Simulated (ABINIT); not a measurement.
# TiAu (Pmma) in ABINIT: notebook

One crystal, TiAu, is run at these levels: LDA, PBEsol, PBE; tasks: single point.

All numbers are computed with ABINIT 10.8.3 (patched build); they aren't measurements. Logs are shortened: lines on timing, memory, paths and dates and some standing lists are left out, and cuts for length are marked. The log counts tension as positive stress, the text compression.

## (1) Starting point

Symmetry: Pmma, No. 51, orthorhombic system. Conventional cell: a = 4.615 Å, b = 2.955 Å, c = 4.948 Å, α = 90.00°, β = 90.00°, γ = 90.00°. Au (site symmetry mm2) has 8 Ti at 2.83 to 2.90 Å and 4 Au at 2.89 to 2.96 Å as nearest neighbours. Around Ti (site symmetry mm2) lie 8 Au at 2.83 to 2.90 Å and 4 Ti at 2.91 to 2.96 Å.

The cell is a database's computed one.

## (2) Single point, LDA

run.abi reads:

```
# Pseudopotentials
pp_dirpath "./"
pseudos "Au.LDA_PW-JTH.xml, Ti.LDA_PW-JTH.xml"

# Structure
acell 3*1.0 Angstrom
rprim
     4.6150713700     0.0000000000     0.0000000000
     0.0000000000     2.9551944000     0.0000000000
     0.0000000000     0.0000000000     4.9475130000
ntypat 2
znucl 79 22
natom 4
typat 1 1 2 2
xred
     0.7500000000     0.5000000000     0.6758895200
     0.2500000000     0.5000000000     0.3241104800
     0.7500000000     0.0000000000     0.1798094900
     0.2500000000     0.0000000000     0.8201905100
chkprim 0
chksymtnons 0
tolsym 1.0e-6

# Plane-wave basis
ecut 25.0
pawecutdg 47.0

# k points
kptopt 1
ngkpt 4 5 4
nshiftk 1
shiftk 0.0 0.0 0.0

# Exchange and correlation
ixc 7

# Bands and occupations
nband 28
occopt 3
tsmear 0.00183747

# SCF cycle
nstep 100
tolvrs 1.0e-9

# Output
iomode 3
prtwf 0
prtden 0
prteig 0
prtebands 0
enunit 1
prtvol 2
```

Potentials or basis: JTH PAW LDA v2.0.

Command:

```sh
$ abinit run.abi > log 2>&1
```

run.abo:

```text
.Version 10.8.3 of ABINIT
 Symmetries : space group Pm m a (# 51); Bravais oP (primitive ortho.)
================================================================================
 Values of the parameters that define the memory need of the present run
     intxc =       0    ionmov =       0      iscf =      17    lmnmax =      18
     lnmax =       6     mgfft =      45  mpssoang =       3    mqgrid =    3001
     natom =       4  nloc_mem =       2    nspden =       1   nspinor =       1
    nsppol =       1      nsym =       8    n1xccc =       1    ntypat =       2
    occopt =       3   xclevel =       1
       mpw =        2731          nfft =       48600          nkpt =          27
 PAW method is used; the additional fine FFT grid is defined by:
   mgfftf=        60    nfftf =    116640
================================================================================
================================================================================

--------------------------------------------------------------------------------
------------- Echo of variables that govern the present computation ------------
--------------------------------------------------------------------------------
 -outvars: echo values of preprocessed input variables --------
            acell      1.8897261259E+00  1.8897261259E+00  1.8897261259E+00 Bohr
              amu      1.96966540E+02  4.78800000E+01
          chkprim           0
      chksymtnons           0
             ecut      2.50000000E+01 Hartree
           enunit           1
              ixc           7
         kptrlatt        4    0    0      0    5    0      0    0    4
          kptrlen      2.79225403E+01
            natom           4
            nband          28
            ngfft          40      27      45
          ngfftdg          54      36      60
             nkpt          27
            nstep         100
             nsym           8
           ntypat           2
           occopt           3
        pawecutdg      4.70000000E+01 Hartree
           prtden           0
        prtebands           0
           prteig           0
           prtvol           2
            prtwf           0
            rprim      4.6150713700E+00  0.0000000000E+00  0.0000000000E+00
                       0.0000000000E+00  2.9551944000E+00  0.0000000000E+00
                       0.0000000000E+00  0.0000000000E+00  4.9475130000E+00
          spgroup          51
           tolsym      1.00000000E-06
           tolvrs      1.00000000E-09
           tsmear      1.83747000E-03 Hartree
            typat      1  1  2  2
           useylm           1
           xangst      3.4613035275E+00  1.4775972000E+00  3.3439721868E+00
                       1.1537678425E+00  1.4775972000E+00  1.6035408132E+00
                       3.4613035275E+00  0.0000000000E+00  8.8960978930E-01
                       1.1537678425E+00  0.0000000000E+00  4.0579032107E+00
            xcart      6.5409157056E+00  2.7922540324E+00  6.3191916056E+00
                       2.1803052352E+00  2.7922540324E+00  3.0302529687E+00
                       6.5409157056E+00  0.0000000000E+00  1.6811188607E+00
                       2.1803052352E+00  0.0000000000E+00  7.6683257137E+00
             xred      7.5000000000E-01  5.0000000000E-01  6.7588952000E-01
                       2.5000000000E-01  5.0000000000E-01  3.2411048000E-01
                       7.5000000000E-01  0.0000000000E+00  1.7980949000E-01
                       2.5000000000E-01  0.0000000000E+00  8.2019051000E-01
            znucl       79.00000   22.00000

================================================================================

 chkinp: Checking input parameters for consistency.

================================================================================
== DATASET  1 ==================================================================

--- !DatasetInfo
iteration_state: {dtset: 1, }
dimensions: {natom: 4, nkpt: 27, mband: 28, nsppol: 1, nspinor: 1, nspden: 1, mpw: 2731, }
cutoff_energies: {ecut:  25.0, pawecutdg:  47.0, }
electrons: {nelect:   4.60000000E+01, charge:   0.00000000E+00, occopt:   3.00000000E+00, tsmear:   1.83747000E-03, }
meta: {optdriver: 0, ionmov: 0, optcell: 0, iscf: 17, paral_kgb: 0, }
...
[... 271 lines left out ...]
    4       0.000000000000      0.000000000000      0.064591607838

 cartesian coordinates (angstrom) at end:
    1      3.46130352750000     1.47759720000000     3.34397218676376
    2      1.15376784250000     1.47759720000000     1.60354081323624
    3      3.46130352750000     0.00000000000000     0.88960978929837
    4      1.15376784250000     0.00000000000000     4.05790321070163

 cartesian forces (hartree/bohr) at end:
    1     -0.00000000000000    -0.00000000000000     0.00120747136983
    2     -0.00000000000000    -0.00000000000000    -0.00120747136983
    3     -0.00000000000000    -0.00000000000000     0.00690860374903
[... 20 lines left out ...]
  -0.15987    1.45826    1.73939    1.88435    2.48271    2.99998    3.62981    3.64693
   4.10894    4.13879    4.42323    4.81889    6.95142    7.66636    7.81180    8.10094
   8.47368    9.62112    9.83743   10.20564
 kpt#   3, nband= 28, wtk=  0.01250, kpt=  0.5000  0.0000  0.0000 (reduced coord)
 -48.44105  -48.44105  -25.11753  -25.11753  -24.93078  -24.93078  -24.82028  -24.82028
   0.93166    0.93166    2.11222    2.11222    2.39472    2.39472    3.64697    3.64697
   3.90449    3.90449    4.33634    4.33634    7.54879    7.54879    8.26055    8.26055
   8.61894    8.61894    9.74461    9.76387
 kpt#   4, nband= 28, wtk=  0.02500, kpt=  0.0000  0.2000  0.0000 (reduced coord)
 -48.45038  -48.40805  -25.09837  -25.08786  -24.97118  -24.94888  -24.90958  -24.88529
[... 103 lines left out ...]
 kpt#  25, nband= 28, wtk=  0.02500, kpt=  0.0000  0.4000  0.5000 (reduced coord)
 -48.42974  -48.38949  -25.12319  -25.07976  -25.07342  -25.05676  -24.96278  -24.87513
   1.86201    2.03747    2.14086    2.20791    2.29025    2.82122    3.32486    3.37041
   3.95972    4.15533    4.85886    5.69042    7.93904    7.95956    8.25161    8.25395
   8.54843    9.90398   10.12524   10.30144
 kpt#  26, nband= 28, wtk=  0.05000, kpt=  0.2500  0.4000  0.5000 (reduced coord)
 -48.42390  -48.39544  -25.11577  -25.08663  -25.08472  -25.07157  -24.93402  -24.87498
   1.71250    1.75874    2.06107    2.43500    2.44848    2.80924    3.05497    3.61068
   4.07633    4.41930    5.25445    5.72424    7.83795    8.00526    8.23561    8.41535
   8.77306    9.69508    9.92945    9.99070
 kpt#  27, nband= 28, wtk=  0.02500, kpt=  0.5000  0.4000  0.5000 (reduced coord)
 -48.40972  -48.40972  -25.09930  -25.09930  -25.09047  -25.09047  -24.89239  -24.89239
   1.71661    1.71661    1.99038    1.99038    2.98442    2.98442    3.02518    3.02518
   4.63711    4.63711    5.81036    5.81036    7.52546    7.52546    8.86700    8.86700
   8.91770    8.91770    9.99906   10.01238
 Total charge density [el/Bohr^3]
)     Maximum=    1.4189E+00  at reduced coord.    0.2593    0.0000    0.8167
)Next maximum=    1.4189E+00  at reduced coord.    0.2407    0.0000    0.8167
)     Minimum=    1.7265E-02  at reduced coord.    0.0000    0.0000    0.5000
)Next minimum=    1.7265E-02  at reduced coord.    0.5000    0.0000    0.5000
   Integrated=    4.6000E+01

--- !EnergyTerms
iteration_state     : {dtset: 1, }
comment             : Components of total free energy in Hartree
kinetic             :  3.30728758987487E+01
hartree             :  2.95669683356345E+01
xc                  : -1.25559239520808E+01
Ewald energy        : -1.57759724322215E+02
psp_core            :  1.18996211733725E+01
local_psp           : -9.51325249082201E+01
PAW spherical_terms :  4.74422601291519E+00
internal            : -1.86164481761845E+02
'-kT*entropy'       : -2.04585145932480E-03
total_energy        : -1.86166527613305E+02
total_energy_eV     : -5.06584928895872E+03
...

--- !EnergyTermsDC
iteration_state     : {dtset: 1, }
comment             : '"Double-counting" decomposition of free energy'
band_energy         : -1.37458244247012E+01
Ewald energy        : -1.57759724322215E+02
psp_core            :  1.18996211733725E+01
xc_dc               : -2.75862061604249E+01
PAW spherical_terms :  1.02770091507987E+00
internal            : -1.86164432818889E+02
'-kT*entropy'       : -2.04585145932480E-03
total_energy_dc     : -1.86166478670348E+02
total_energy_dc_eV  : -5.06584795715304E+03
...

--- !EnergyTermsWithPAWCore
iteration_state     : {dtset: 1, }
comment             : 'Components of total free energy, including PAW core contributions'
Total energy        : -3.97071167145948E+04
Total energy DC     : -3.97071166656518E+04
Total energy (eV)   : -1.08048568963509E+06
Total energy DC (eV): -1.08048568830328E+06
...

 Cartesian components of stress tensor (hartree/bohr^3)
  sigma(1 1)=  3.23534785E-04  sigma(3 2)=  0.00000000E+00
  sigma(2 2)=  3.71490910E-04  sigma(3 1)=  0.00000000E+00
  sigma(3 3)=  2.95744717E-04  sigma(2 1)=  0.00000000E+00

-Cartesian components of stress tensor (GPa)         [Pressure= -9.7165E+00 GPa]
- sigma(1 1)=  9.51872200E+00  sigma(3 2)=  0.00000000E+00
- sigma(2 2)=  1.09296399E+01  sigma(3 1)=  0.00000000E+00
- sigma(3 3)=  8.70110999E+00  sigma(2 1)=  0.00000000E+00

== END DATASET(S) ==============================================================
================================================================================

 -outvars: echo values of variables after computation  --------
            acell      1.8897261259E+00  1.8897261259E+00  1.8897261259E+00 Bohr
           etotal     -1.8616647867E+02
            fcart     -0.0000000000E+00 -0.0000000000E+00  1.2074713698E-03
                      -0.0000000000E+00 -0.0000000000E+00 -1.2074713698E-03
                      -0.0000000000E+00 -0.0000000000E+00  6.9086037490E-03
                      -0.0000000000E+00 -0.0000000000E+00 -6.9086037490E-03
            rprim      4.6150713700E+00  0.0000000000E+00  0.0000000000E+00
                       0.0000000000E+00  2.9551944000E+00  0.0000000000E+00
                       0.0000000000E+00  0.0000000000E+00  4.9475130000E+00
           strten      3.2353478464E-04  3.7149091028E-04  2.9574471747E-04
                       0.0000000000E+00  0.0000000000E+00  0.0000000000E+00
           xangst      3.4613035275E+00  1.4775972000E+00  3.3439721868E+00
                       1.1537678425E+00  1.4775972000E+00  1.6035408132E+00
                       3.4613035275E+00  0.0000000000E+00  8.8960978930E-01
                       1.1537678425E+00  0.0000000000E+00  4.0579032107E+00
             xred      7.5000000000E-01  5.0000000000E-01  6.7588952000E-01
                       2.5000000000E-01  5.0000000000E-01  3.2411048000E-01
                       7.5000000000E-01  0.0000000000E+00  1.7980949000E-01
                       2.5000000000E-01  0.0000000000E+00  8.2019051000E-01
 Calculation completed.
```

Wall time 2.4 min (1 thread of Arm Neoverse V1, shared host); peak memory 0.16 GiB.

What came out:

| Item | Value |
| --- | --- |
| Free energy | -5065.8480 eV |
| Pressure | -9.7 GPa |
| Largest force | 0.355 eV/Å |
| Band gap on the k mesh | none (metal or under the smearing width) |
| Valence electrons inside the program's atomic spheres | Au 9.60; Ti 10.11 |

Forces on the atoms (eV/Å):
```
Au   0.000  0.000  0.062
Au   0.000  0.000 -0.062
Ti   0.000  0.000  0.355
Ti   0.000  0.000 -0.355
```

Levels at points of the mesh, in eV from the Fermi level:
| k point | band 19 | band 20 | band 21 | band 22 | band 23 | band 24 | band 25 | band 26 | band 27 | band 28 |
| --- | --- | --- | --- | --- | --- | --- | --- | --- | --- | --- |
| (0.00, 0.00, 0.00) | -3.81 | -2.87 | -1.24 | -0.33 | -0.29 | -0.03 | 0.03 | 1.70 | 1.89 | 1.97 |
| (0.50, 0.00, 0.00) | -3.81 | -3.81 | -0.59 | -0.59 | 0.12 | 0.12 | 0.48 | 0.48 | 1.60 | 1.62 |
| (0.00, 0.00, 0.50) | -3.92 | -3.91 | -1.32 | -0.59 | -0.50 | -0.29 | -0.16 | 0.92 | 1.46 | 1.62 |
| (0.50, 0.00, 0.50) | -3.72 | -3.72 | -2.71 | -2.71 | -0.62 | -0.62 | 0.61 | 0.61 | 1.19 | 1.19 |

Caveat: the k mesh is coarse (spacing up to 0.43 Å⁻¹), so the values aren't converged. Spin-orbit coupling is left out, which matters for the levels of Au.

## (3) Single point, PBEsol

run.abi reads:

```
pp_dirpath "./"
pseudos "Au.GGA_PBE-JTH.xml, Ti.GGA_PBE-JTH.xml"

acell 3*1.0
rprim
     8.7212209349     0.0000000000     0.0000000000
     0.0000000000     5.5845080610     0.0000000000
     0.0000000000     0.0000000000     9.3494445680
ntypat 2
znucl 79 22
natom 4
typat 1 1 2 2
xred
     0.7500000000     0.5000000000     0.6758895200
     0.2500000000     0.5000000000     0.3241104800
     0.7500000000     0.0000000000     0.1798094900
     0.2500000000     0.0000000000     0.8201905100
chkprim 0
chksymtnons 0
tolsym 1.0e-6

ecut 20.0
pawecutdg 40.0

kptopt 1
ngkpt 5 7 5
nshiftk 1
shiftk 0.0 0.0 0.0

ixc -116133

nband 28
occopt 3
tsmear 0.05 eV

nstep 100
tolvrs 1.0e-9

iomode 3
prtwf 0
prtden 0
prteig 0
prtebands 0
enunit 1
prtvol 2
```

Potentials or basis: JTH PAW PBE v2.0.

Command:

```sh
$ abinit run.abi > log 2>&1
```

Wall time 2.6 min (1 thread of Arm Neoverse V1, shared host); peak memory 0.17 GiB.

It converged, with:

```yaml
Free_energy: -5051.6609 eV
Pressure: -5.5 GPa
Largest_force: 0.354 eV/Å
Band_gap_on_the_k_mesh: none (metal or under the smearing width)
Valence_electrons_inside_the_program's_atomic_spheres: Au 9.59; Ti 10.09
```

Forces in eV/Å, atoms in the order of the input:
```
Au   0.000  0.000  0.152
Au   0.000  0.000 -0.152
Ti   0.000  0.000  0.354
Ti   0.000  0.000 -0.354
```

Stress tensor (GPa, compression positive):
```
-4.63  0.00  0.00
 0.00 -6.65  0.00
 0.00  0.00 -5.12
```

Levels at points of the mesh, in eV from the Fermi level:
```
           k point  band 19  band 20  band 21  band 22  band 23  band 24  band 25  band 26  band 27  band 28
(0.00, 0.00, 0.00)    -3.76    -2.83    -1.25    -0.35    -0.21     0.05     0.05     1.74     1.98     2.05
```

Caveat: the PAW data sets were made with another functional, which shifts forces and pressure a little.

## (4) Single point, PBE

run.abi reads:

```
# Pseudopotentials
pp_dirpath "./"
pseudos "Au.GGA_PBE-JTH.xml, Ti.GGA_PBE-JTH.xml"

# Structure
acell 4.61507137 2.9551944 4.947513 Angstrom
rprim
     1.0000000000     0.0000000000     0.0000000000
     0.0000000000     1.0000000000     0.0000000000
     0.0000000000     0.0000000000     1.0000000000
ntypat 2
znucl 79 22
natom 4
typat 1 1 2 2
xred
     0.7500000000     0.5000000000     0.6758895200
     0.2500000000     0.5000000000     0.3241104800
     0.7500000000     0.0000000000     0.1798094900
     0.2500000000     0.0000000000     0.8201905100
chkprim 0
chksymtnons 0
tolsym 1.0e-6

# Plane-wave basis
ecut 20.0
pawecutdg 40.0

# k points
kptopt 1
ngkpt 2 4 2
nshiftk 1
shiftk 0.0 0.0 0.0

# Exchange and correlation
ixc 11

# Bands and occupations
nband 28
occopt 3
tsmear 0.05 eV

# SCF cycle
nstep 100
tolvrs 1.0e-9

# Output
iomode 3
prtwf 0
prtden 0
prteig 0
prtebands 0
prtvol 2
```

Command:

```sh
$ abinit run.abi > log 2>&1
```

It took 54 s on 1 thread of Arm Neoverse V1, shared host; peak memory 0.13 GiB.

It converged, with:

* Free energy: -5052.1290 eV
* Pressure: 0.8 GPa
* Largest force: 0.476 eV/Å
* Band gap on the k mesh: none (metal or under the smearing width)
* Valence electrons inside the program's atomic spheres: Au 9.59; Ti 10.09

Forces on the atoms (eV/Å):
```
Au   0.000  0.000  0.072
Au   0.000  0.000 -0.072
Ti   0.000  0.000  0.476
Ti   0.000  0.000 -0.476
```

Stress tensor (GPa, compression positive):
```
 1.40  0.00  0.00
 0.00  1.12  0.00
 0.00  0.00 -0.23
```

Levels at points of the mesh, in eV from the Fermi level:
```tsv
k point	band 20	band 21	band 22	band 23	band 24	band 25	band 26	band 27
(0.00, 0.00, 0.00)	-2.89	-1.29	-0.39	-0.32	-0.06	-0.04	1.65	1.84
(0.50, 0.00, 0.00)	-3.87	-0.63	-0.63	0.09	0.09	0.42	0.42	1.57
(0.00, 0.50, 0.00)	-1.74	-1.32	-1.07	-1.07	-0.14	-0.11	0.92	1.78
(0.50, 0.50, 0.00)	-1.46	-1.33	-1.33	-0.92	-0.92	0.37	0.37	2.23
(0.00, 0.00, 0.50)	-3.98	-1.33	-0.63	-0.53	-0.31	-0.22	0.93	1.45
(0.50, 0.00, 0.50)	-3.79	-2.77	-2.77	-0.65	-0.65	0.60	0.60	1.17
(0.00, 0.50, 0.50)	-1.39	-1.22	-0.75	-0.26	0.09	0.27	1.99	2.18
(0.50, 0.50, 0.50)	-1.45	-0.12	-0.12	-0.01	-0.01	0.63	0.63	1.95
```

Caveat: the k mesh is coarse (spacing up to 0.68 Å⁻¹), so the values aren't converged.

## (5) Single point, PBEsol

run.abi reads:

```
pp_dirpath "./"
pseudos "Au.GGA_PBE-JTH.xml, Ti.GGA_PBE-JTH.xml"

acell 3*1.0
rprim
     8.7212209349     0.0000000000     0.0000000000
     0.0000000000     5.5845080610     0.0000000000
     0.0000000000     0.0000000000     9.3494445680
ntypat 2
znucl 79 22
natom 4
typat 1 1 2 2
xcart
     6.5409157012     2.7922540305     6.3191916013
     2.1803052337     2.7922540305     3.0302529667
     6.5409157012     0.0000000000     1.6811188596
     2.1803052337     0.0000000000     7.6683257085
chkprim 0
chksymtnons 0
tolsym 1.0e-6

ecut 20.0
pawecutdg 40.0

kptopt 1
ngkpt 4 5 4
nshiftk 1
shiftk 0.0 0.0 0.0

ixc -116133

nband 28
occopt 3
tsmear 0.05 eV

nstep 100
tolvrs 1.0e-9

iomode 3
prtwf 0
prtden 0
prteig 0
prtebands 0
prtvol 2
```

Command:

```sh
$ abinit run.abi > log 2>&1
```

It took 2 min on 1 thread of Arm Neoverse V1, shared host; peak memory 0.16 GiB.

The run converged. Its results:

```
Free energy                                           : -5051.6117 eV
Pressure                                              : -5.3 GPa
Largest force                                         : 0.350 eV/Å
Band gap on the k mesh                                : none (metal or under the smearing width)
Valence electrons inside the program's atomic spheres : Au 9.59; Ti 10.09
```

Forces in eV/Å, atoms in the order of the input:
```
Au   0.000  0.000  0.071
Au   0.000  0.000 -0.071
Ti   0.000  0.000  0.350
Ti   0.000  0.000 -0.350
```

Stress tensor (GPa, compression positive):
```
-4.85  0.00  0.00
 0.00 -6.60  0.00
 0.00  0.00 -4.37
```

Levels at points of the mesh, in eV from the Fermi level:
| k point | band 20 | band 21 | band 22 | band 23 | band 24 | band 25 | band 26 | band 27 |
| --- | --- | --- | --- | --- | --- | --- | --- | --- |
| (0.00, 0.00, 0.00) | -2.87 | -1.29 | -0.39 | -0.28 | -0.02 | 0.02 | 1.71 | 1.91 |
| (0.50, 0.00, 0.00) | -3.82 | -0.60 | -0.60 | 0.12 | 0.12 | 0.45 | 0.45 | 1.62 |
| (0.00, 0.00, 0.50) | -3.93 | -1.32 | -0.62 | -0.49 | -0.29 | -0.16 | 0.94 | 1.48 |
| (0.50, 0.00, 0.50) | -3.73 | -2.73 | -2.73 | -0.62 | -0.62 | 0.62 | 0.62 | 1.21 |

Caveat: the k mesh is coarse (spacing up to 0.43 Å⁻¹), so the values aren't converged; the PAW data sets were made with another functional, which shifts forces and pressure a little. The run has no spin-orbit coupling, so splittings on Au are missing.

## (6) The runs side by side

| level | potentials or basis | k mesh | cutoff (eV) | fine-grid cutoff | mesh quality | gap on the mesh (eV) | pressure (GPa) | largest force (eV/Å) |
| --- | --- | --- | --- | --- | --- | --- | --- | --- |
| LDA | JTH PAW LDA v2.0 | 4 × 5 × 4 | 680 | 1278.94 eV | coarse | none | -9.7 | 0.36 |
| PBEsol | JTH PAW PBE v2.0 | 5 × 7 × 5 | 544 | 1088.46 eV | not flagged | none | -5.5 | 0.35 |
| PBE | JTH PAW PBE v2.0 | 2 × 4 × 2 | 544 | 1088.46 eV | coarse | none | 0.8 | 0.48 |
| PBEsol | JTH PAW PBE v2.0 | 4 × 5 × 4 | 544 | 1088.46 eV | coarse | none | -5.3 | 0.35 |

Alike in all rows: task single point; no spin polarisation; cell as given; smearing fermi-dirac 0.05 eV.

Caveats: some runs use coarse meshes; the PAW data sets were made with another functional, which shifts forces and pressure a little (some runs).

Absolute energies hang on the potentials; compare differences alone.
